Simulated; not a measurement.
SrZrO3: what symmetry allows forces and stress to be

```xyz
10
Lattice="-2.8909 4.1306 2.9320 2.8831 -4.1306 2.9242 2.8909 4.1306 -2.9320" Properties=species:S:1:pos:R:3 pbc="T T T"
Sr    2.5854    2.0653   -0.4678
Sr    0.2976    2.0653    3.3919
Zr    0.0000    4.1306    0.0000
Zr    0.0000    0.0000    0.0000
O     2.6807    2.0653    2.3422
O     0.2024    2.0653    0.5820
O     1.4415   -0.2975    1.4621
O    -1.4455    4.5120    1.4660
O     1.4455    3.7493   -1.4660
O     1.4415    4.4281    1.4621
```

Method: DFT PBE, scalar-relativistic, plane waves, PAW.

Plane waves to 420 eV, a k mesh through Γ of 6×6×6 on the computed 10-atom cell and Gaussian smearing (0.02 eV); no spin polarisation.

This distorted cell has space group C2/m, with 4 operations.

**Question.** Without a calculation: in which directions can each atom feel a force?

**Answer.** A force must be left unchanged by every operation that keeps its atom in place, so it lies in the space that those operations leave fixed. Atoms that the group maps onto each other feel forces of one size.
```
atom site symmetry operations at the site equivalent to atom allowed force (Cartesian)
 Sr1              m                       2                   1  in the plane normal to (0.00, 1.00, 0.00)
 Sr2              m                       2                   1  in the plane normal to (0.00, 1.00, 0.00)
 Zr3             -1                       2                   3                                       none
 Zr4             -1                       2                   3                                       none
  O5              m                       2                   5  in the plane normal to (0.00, 1.00, 0.00)
  O6              m                       2                   5  in the plane normal to (0.00, 1.00, 0.00)
  O7              2                       2                   7                   along (0.00, 1.00, 0.00)
  O8              2                       2                   8                   along (0.00, 1.00, 0.00)
  O9              2                       2                   8                   along (0.00, 1.00, 0.00)
 O10              2                       2                   7                   along (0.00, 1.00, 0.00)
```

That leaves 6 independent force components of 30. A relaxation in this cell that keeps the symmetry moves the atoms in these directions alone.

**Question.** And the stress tensor?

**Answer.** It must be invariant under the point group, which leaves 4 independent components: yz, xy vanish.

**Question.** Do the computed values obey this?

**Answer.** Yes. Forces (eV/Å):
```
Sr1  2.895  0.000  3.740
Sr2 -2.895  0.000 -3.740
Zr3  0.000  0.000  0.000
Zr4  0.000  0.000  0.000
O5   0.620  0.000  1.380
O6  -0.620  0.000 -1.380
O7   0.000 -1.199  0.000
O8   0.000 -1.234  0.000
O9   0.000  1.234  0.000
O10  0.000  1.199  0.000
```

Stress (GPa, compression positive, xx yy zz yz xz xy): 12.82 9.11 5.83 0.00 4.55 0.00. The program imposes the same operations on density, forces and stress, so this confirms the analysis and is no independent test of the calculation.

Cost: 1 run of about 0.55 core-minutes, on Intel Xeon Platinum 8375C (Ice Lake) (shared hosts).